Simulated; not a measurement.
# TiS3: further runs on the relaxed cell

An exercise on one series of results from a longer session: the logs are not shown, and one member is left open.

Method: DFT PBE+D3(BJ), scalar-relativistic, plane waves, PAW.

2 further runs of the same task are left out: 2 set aside as unsound or not needed.

## The system as given

The structure is monoclinic, space group P2_1/m (No. 11). Conventional cell: a = 4.904 Å, b = 3.373 Å, c = 8.682 Å, α = 90.00°, β = 97.19°, γ = 90.00°. Ti (site symmetry m) has 8 S at 2.45 to 2.61 Å as nearest neighbours. Around S (site symmetry m) lie 1 S at 2.05 Å and 2 Ti at 2.47 Å. S (site symmetry m) is surrounded by 4 Ti at 2.45 to 2.61 Å. Around S (site symmetry m) lie 1 S at 2.05 Å and 2 Ti at 2.48 Å.

As a file:

```
CELL_PARAMETERS angstrom
4.90392 0.00000 0.01798
0.00000 3.37302 0.00000
-1.11792 0.00000 8.60988
ATOMIC_POSITIONS crystal
Ti 0.28409 0.25000 0.15506
Ti 0.71591 0.75000 0.84494
S 0.46499 0.25000 0.67492
S 0.53501 0.75000 0.32508
S 0.76202 0.25000 0.05164
S 0.23798 0.75000 0.94836
S 0.88209 0.25000 0.66902
S 0.11791 0.75000 0.33098
```

This cell was relaxed beforehand with the same method: volume 17.81 Å³/atom, gap on the mesh 0.23 eV.

Set-up of the first run:

input.yaml reads:

```yaml
crystal:
  lattice:
    - [4.8543792544, 0.0, 0.0177977197]
    - [0.0, 3.3389491983, 0.0]
    - [-1.1066293846, 0.0, 8.5229020782]
  atoms:
    - { symbol: Ti, position: [0.2840904693, 0.25, 0.1550625595] }
    - { symbol: Ti, position: [0.7159095307, 0.75, 0.8449374405] }
    - { symbol: S, position: [0.4649929598, 0.25, 0.6749174404] }
    - { symbol: S, position: [0.5350070402, 0.75, 0.3250825596] }
    - { symbol: S, position: [0.7620248978, 0.25, 0.0516365878] }
    - { symbol: S, position: [0.2379751022, 0.75, 0.9483634122] }
    - { symbol: S, position: [0.8820914632, 0.25, 0.6690203748] }
    - { symbol: S, position: [0.1179085368, 0.75, 0.3309796252] }
basis:
  ecutwfc: 420
kpoints:
  mp_grid: { grid: [8, 10, 4] }
hamiltonian:
  xc: pbe
  dispersion: d3bj
scf:
  occupations: { method: gaussian, width: 0.01 }
output:
  forces: true
  stress: true
  eigenvalues: true
relax:
  adjacent_minimum: "off"
  f_tol: 0.01
  max_steps: 30
  cell: { stress_tol: 0.1, fix: [volume] }
```

The run is started by

```console
> dft run input.yaml --threads 4 --pin off --max-ram 10240MiB --backend cpu --events-out ev --progress --plain --runs-dir out
```

Among the steps run: Volume × 0.97; Point at V/V0 = 1.03; Point at V/V0 = 0.94; Point at V/V0 = 1.06; The cell scaled to 0.91 of its volume; The cell scaled to 1.10 of its volume; Volume × 0.88.

One of the session's tables, all rows but one given; the rest of the session is left out.

It belongs to the step «Energy against volume». 

| volume (Å³/atom) | energy above the lowest point (meV/atom) | pressure (GPa) | gap on the mesh (eV) |
| --- | --- | --- | --- |
| 15.673 | 48.6 | 8.54 | 0.00 |
| 16.208 | 25.1 | 5.69 | 0.01 |
| 16.742 | 10.1 | 3.35 | 0.10 |
| 17.276 | 2.3 | 1.45 | 0.17 |
| 17.810 | 0.0 | 0.01 | 0.23 |
| 18.345 | ? | ? | ? |
| 18.879 | 6.5 | -1.71 | 0.25 |
| 19.592 | 15.1 | -2.05 | 0.25 |

Q: Estimate the row for volume (Å³/atom) = 18.345 from the others.

Worked estimate for «energy above the lowest point (meV/atom)». A straight line through the neighbours (17.810, 0.0) and (18.879, 6.5) gives 0.0 + (6.5 − 0.0) × (18.345 − 17.810) / (18.879 − 17.810) = 3.3; a parabola fitted to 4 rows on both sides gives 2.0.

The run gave: energy above the lowest point (meV/atom): 1.9; pressure (GPa): -1.05; gap on the mesh (eV): 0.26. In «energy above the lowest point (meV/atom)» the line misses by +1.4 and the parabola by +0.1.

Wall-clock times with 8 atoms in the input, where recorded: PBE+D3(BJ) fixed-volume relaxation (7 runs), 56 to 71 s each; PBE+D3(BJ) cell relaxation, 67 s. They ran on 4 threads (processor not recorded). The times give a sense of scale, and aren't a controlled comparison. The program was a development build.
